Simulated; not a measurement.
Space group P4/mmm (No. 123). a = 3.059 Å, b = 3.059 Å, c = 3.416 Å, α = 90.00°, β = 90.00°, γ = 90.00°
| atom | site | symmetry | x | y | z |
| --- | --- | --- | --- | --- | --- |
| Ta | 1d | 4/mmm | 0.5000 | 0.5000 | 0.5000 |
| Ru | 1a | 4/mmm | 0.0000 | 0.0000 | 0.0000 |

Equation of state of this TaRu structure (not necessarily the ground state), with shape and atoms relaxed at each volume where symmetry leaves them free. It has no gap at any of these volumes. Computed with an electronic-structure code, DFT PBE, scalar-relativistic, plane waves, PAW.

Plane waves to 420 eV, a k mesh through Γ of 18×18×16 on the computed 2-atom cell and Gaussian smearing (0.10 eV); no spin polarisation.

| V (Å³/atom) | E − E(largest V) (meV/atom) | P (GPa) |
| --- | --- | --- |
| 14.069 | 120.00 | 42.41 |
| 14.548 | 13.51 | 29.15 |
| 15.028 | -56.30 | 17.85 |
| 15.508 | -94.85 | 8.22 |
| 15.987 | -106.72 | 0.00 |
| 16.467 | -95.83 | -7.00 |
| 16.946 | -65.56 | -12.97 |
| 17.586 | 0.00 | -19.55 |

Q: Fit a third-order Birch–Murnaghan equation, E = E0 + (9V0B0/16)·[(x − 1)³B0' + (x − 1)²(6 − 4x)] with x = (V0/V)^(2/3), to E(V).

A: V0 = 15.99 Å³/atom, B0 = 252 GPa, B0' = 4.3.

Spin-orbit coupling is left out, which matters for the bands of heavy elements.

It was relaxed from a cell as deposited in COD.

Timing: one of the runs behind this, the PBE cell relaxation (2 atoms in its input), took 1.9 min on one thread of Intel Xeon at 2.7 GHz, with a peak memory of 0.58 GiB. Command: `dft run input.yaml --threads 1 --pin off --max-ram 2560MiB --backend cpu --events-out ev --progress --plain --runs-dir out`. The host was shared with other jobs. The program was a development build.
